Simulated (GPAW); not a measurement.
Runs of GPAW 26.7.0 on Sr3SnO. It takes space group Pm-3m (No. 221, cubic). Conventional cell: a = 5.120 Å, b = 5.120 Å, c = 5.120 Å, α = 90.00°, β = 90.00°, γ = 90.00°. Sn (site symmetry m-3m) has 12 Sr at 3.62 Å as nearest neighbours. Sr (site symmetry 4/mmm) is surrounded by 2 O at 2.56 Å. Around O (site symmetry m-3m) lie 6 Sr at 2.56 Å. 

```csv
task,level,potentials or basis,cell,cutoff (eV),maxiter,convergence,supercell,supercell k mesh,displacement,grid spacing,other keys,gap on the mesh (eV),pressure (GPa),relaxed volume (Å³/atom)
phonons,LDA,"the program's PAW data sets (release 1.2.1) made for this functional, fd",atoms relaxed,-,60,density=1e-06 eigenstates=1e-09,1 × 1 × 1,5 × 5 × 5,0.01,0.2 Å,"several, not listed",none,-,-
relaxation of cell and atoms,BLYP+D4,"PAW data sets generated in the run's folder for this functional, pw",relaxed,800,150,density=1e-05 forces=0.0001,-,-,-,-,-,none,0.0,27.52
relaxation of cell and atoms,RPBE+D4,"the program's PAW data sets (release 1.2.1) made for this functional, pw",relaxed,800,150,density=1e-05 forces=0.0001,-,-,-,-,-,none,0.1,27.77
relaxation of cell and atoms,BLYP+D3(BJ),"PAW data sets generated in the run's folder for this functional, pw",relaxed,800,150,density=1e-05 forces=0.0001,-,-,-,-,-,none,0.0,26.37
relaxation of cell and atoms,revPBE+D4,"the program's PAW data sets (release 1.2.1) made for this functional, pw",relaxed,800,150,density=1e-05 forces=0.0001,-,-,-,-,-,none,0.0,(a)
```

Alike in all rows: no spin polarisation; k mesh 5 × 5 × 5; smearing fermi-dirac 0.05 eV.

Question: Fill in the values left out.

Answer: (a) 27.60.

Caveats: the real-space grid changes only in steps as the cell moves (some runs); pairwise dispersion overbinds metals, which lowers pressure and volume (some runs).

A k mesh can miss the band edges, and the runs leave out spin-orbit coupling on Sn, Sr.

A gap of «none» marks a metal or a gap under the smearing width.

Runs at the PBE level aren't shown here.

Wall times: BLYP+D4 cell relaxation (5 atoms), 2.2 min; revPBE+D4 cell relaxation (5 atoms), 2.2 min; BLYP+D3(BJ) cell relaxation (5 atoms), 2.3 min; RPBE+D4 cell relaxation (5 atoms), 2.6 min; LDA phonon run, 14 min. They ran on one thread of various Arm Neoverse and Intel Xeon processors. Each time covers all that its run computed. The hosts were shared with other jobs.
